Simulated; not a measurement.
**Carriers in KI (Fm-3m)**

```xyz
2
Lattice="0.0000 3.4115 3.4115 3.4115 0.0000 3.4115 3.4115 3.4115 0.0000" Properties=species:S:1:pos:R:3 pbc="T T T"
K     0.0000    0.0000    0.0000
I     3.4115    3.4115    3.4115
```

Computed, not measured; unless marked otherwise by LDA, all-electron LAPW, scalar-relativistic. k mesh 6×6×6, fixed occupations, basis error target 1 meV/atom. The cell was relaxed by PAW under this functional, which moved its volume by -10 % from the database entry's.

Extrema are searched on a 10×10×10 mesh and refined by Newton steps; masses come from band slopes 0.005 Å⁻¹ away, 1/m* = (1/ħ²) d²E/dk², negative for holes (the finite step makes the lightest masses up to about 3 % heavy). k is in units of the reciprocal vectors.

Task: Where are the band edges, and is the gap direct?

Result: The valence maximum lies at Gamma (0.000, 0.000, 0.000) and the conduction minimum at Gamma (0.000, 0.000, 0.000), so the Kohn-Sham gap of 3.862 eV is direct. A further conduction extremum at X (0.000, -0.500, -0.500) lies 0.644 eV from the edge (3 equivalent points).

Task: What are the electron masses at the edge?

Result: The principal masses are 0.295, 0.295, 0.295 mₑ. One valley has a density-of-states mass (m₁m₂m₃)^(1/3) = 0.295; the direction-averaged conductivity mass 3/Σ(1/mᵢ) is 0.295 mₑ.

Task: Several bands lie at or near the hole edge, or its surface isn't an ellipsoid. What are the masses by direction?

Result: 

```json
{"direction": "100", "branch from the edge": "1", "its level at the point (eV from the edge)": "0.000", "m*/mₑ": "-2.18"}
{"direction": "100", "branch from the edge": "2", "its level at the point (eV from the edge)": "0.000", "m*/mₑ": "-2.18"}
{"direction": "100", "branch from the edge": "3", "its level at the point (eV from the edge)": "0.000", "m*/mₑ": "-0.37"}
{"direction": "110", "branch from the edge": "1", "its level at the point (eV from the edge)": "0.000", "m*/mₑ": "-2.18"}
{"direction": "110", "branch from the edge": "2", "its level at the point (eV from the edge)": "0.000", "m*/mₑ": "-1.78"}
{"direction": "110", "branch from the edge": "3", "its level at the point (eV from the edge)": "0.000", "m*/mₑ": "-0.385"}
{"direction": "111", "branch from the edge": "1", "its level at the point (eV from the edge)": "0.000", "m*/mₑ": "-1.9"}
{"direction": "111", "branch from the edge": "2", "its level at the point (eV from the edge)": "0.000", "m*/mₑ": "-1.9"}
{"direction": "111", "branch from the edge": "3", "its level at the point (eV from the edge)": "0.000", "m*/mₑ": "-0.39"}
{"direction": "11-2", "branch from the edge": "1", "its level at the point (eV from the edge)": "0.000", "m*/mₑ": "-2.03"}
{"direction": "11-2", "branch from the edge": "2", "its level at the point (eV from the edge)": "0.000", "m*/mₑ": "-1.9"}
{"direction": "11-2", "branch from the edge": "3", "its level at the point (eV from the edge)": "0.000", "m*/mₑ": "-0.385"}
```

Task: Along the Cartesian direction 010 the conduction slope is 0.1291 eV·Å one step out. What is it four steps out, and what does that say?

Result: 0.5146 eV·Å, 3.985 times the first; a parabola would give 4, so the band is nearly parabolic here.

Task: What electronic dielectric constant and refractive index follow from the same bands (independent particles)?

Result: ε∞ = (3.57, 3.57, 3.57), so n ≈ √ε∞ = 1.89 (mean over directions) well under the gap and the normal reflectivity is ((n − 1)/(n + 1))² = 0.095. Local fields, left out here, lower ε∞ by several per cent.

Task: What gap does PAW give in the same cell?

Result: 3.863 eV, 1 meV from the LAPW value.

Task: Cells strained by ±0.5 % (all lengths, zz alone, equal engineering shears γ in yz, zx, xy; ions relaxed) give deformation potentials. How do the edge levels move, in eV per unit strain against the centre of the top valence set?

Result: 

| point | k | side | bands | level (eV) | d/dlnV | d/dε_zz | d/dγ | split/ε_zz | split/γ |
| --- | --- | --- | --- | --- | --- | --- | --- | --- | --- |
| Gamma | 0.00 0.00 0.00 | valence | 3 | 0.000 | 0.00 | 0.00 | 0.00* | 0.70 | 4.30 |
| Gamma | 0.00 0.00 0.00 | conduction | 1 | 3.862 | -2.66 | -2.66 | 0.00* | – | – |
| X | 0.00 -0.50 -0.50 | valence | 2 | -0.441 | 0.61 | -0.07 | 0.00* | 0.84 | 4.09 |
| X | 0.00 -0.50 -0.50 | conduction | 1 | 4.505 | 2.11 | 1.79 | 0.00* | – | – |
| X | -0.50 -0.50 0.00 | valence | 2 | -0.441 | 0.61 | 1.97 | 0.00* | 0.00 | 4.09 |
| X | -0.50 -0.50 0.00 | conduction | 1 | 4.505 | 2.11 | 2.77 | 0.00* | – | – |
| L | -0.50 0.00 0.00 | valence | 2 | -0.454 | 1.10 | 1.10 | -1.03 | 0.54 | 3.41 |
| L | -0.50 0.00 0.00 | conduction | 1 | 5.361 | -0.98 | -0.98 | -0.60 | – | – |
| L | -0.50 -0.50 -0.50 | valence | 2 | -0.454 | 1.10 | 1.10 | 3.08 | 0.54 | 0.00 |
| L | -0.50 -0.50 -0.50 | conduction | 1 | 5.361 | -0.98 | -0.98 | 1.79 | – | – |

For the triplet at Γ the single level moves against the pair by 3bε_zz and by 3√3 d (γ/2), so b = -0.23 eV and d = -1.66 eV.

Sets with another level within 0.15 eV are left out, since it mixes in under strain; the reference set stays in any case. Entries marked * vanish by symmetry to first order; what they show is the residue of the finite step. These cells use a basis error target of 0.5 meV/atom.

Limits of these numbers: no spin-orbit coupling on heavy atoms; semilocal gaps are low, and what follows the gap (onsets, screening, light masses) shifts with it; without spin-orbit coupling, bands that meet at the valence top are not the light and heavy holes of experiment; the frozen-core PAW files of the compared runs were fitted under PBE, their cores solved anew for this functional.

Time and hardware: 11 timed runs behind this (inputs of 2 atoms) needed 3.7 to 44 s of wall time each (median 6.2 s), on one thread of Arm Neoverse V1. Of these: LDA band structure, 44 s. Launch command: `dft run input.yaml --threads 1 --pin off --max-ram 3072MiB --backend cpu --events-out ev --progress --plain --runs-dir out`. The hosts were shared, so the times are rough. The program was a development build.
